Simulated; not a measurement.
## TiAu under pressure: fit and missing row

TiAu, Pm-3m, a = 3.218 Å. The structure is a COD entry; whether it is the stable form wasn't checked. The program: PBEsol, PAW, 420 eV, Γ-centred 14×14×14 mesh on 2 atoms, Gaussian smearing 0.10 eV; no spin polarisation. Cell and atoms are relaxed at each pressure, and no other structure is tried, so the rows at high pressure may lie past a change of phase.

```
V (Å³/atom) P (GPa)
          ?    59.96
     14.531    29.99
     15.407    15.00
     15.926     8.00
     16.367     2.95
     16.659     0.00
     16.993    -3.03
```

Q: Take V0 = 16.659 Å³/atom, fit the third-order Birch–Murnaghan form to the other rows, and predict the missing volume.

A: With the Eulerian strain f = ½[(V0/V)^(2/3) − 1] and y = P/[3f(1 + 2f)^(5/2)], the form is the line y = B0 + 1.5 B0 (B0′ − 4) f. Rows (f, y): 0.04770, 166.9; 0.02673, 164.2; 0.01523, 162.4; 0.00593, 161.0; -0.00657, 158.9. Means f = 0.01780, y = 162.68; Σ(Δf)² = 0.001715, ΣΔfΔy = 0.2525; the slope is their ratio. y = 160.1 + 147.2 f GPa, so B0 = 160.1 GPa and B0′ = 4 + 2 × (147.2)/(3 × 160.1) = 4.61. P = 59.96 GPa is met at f = 0.08017 (y = 171.90), so V = V0 (1 + 2f)^(−3/2) = 13.328 Å³/atom. The run gave 13.311 Å³/atom, so the fit is 0.017 Å³/atom too high, 0.46 % of the span of the series, against an rms of 0.001 Å³/atom on the fitted rows. The row lies outside the fitted range. The points of y bend away from a line: a fourth-order term fitted to them gives P = 59.93 GPa at this row's volume (the line 60.49, the run 59.96).

Spin polarisation was left out, and a magnetic state may lie lower. Spin–orbit coupling is left out, which can shift energies with elements as heavy as these.

Time and hardware: 7 of the runs behind this (inputs of 2 atoms) needed 19 to 21 s of wall time each (median 21 s), on one thread of Arm Neoverse V2 (where recorded). Among them: PBEsol cell relaxation, 21 s. Launch command of the longest: `dft run input.yaml --threads 1 --pin off --max-ram 1331MiB --backend cpu --events-out ev --progress --plain --runs-dir out`. Some hosts were shared, and the program was a development build.
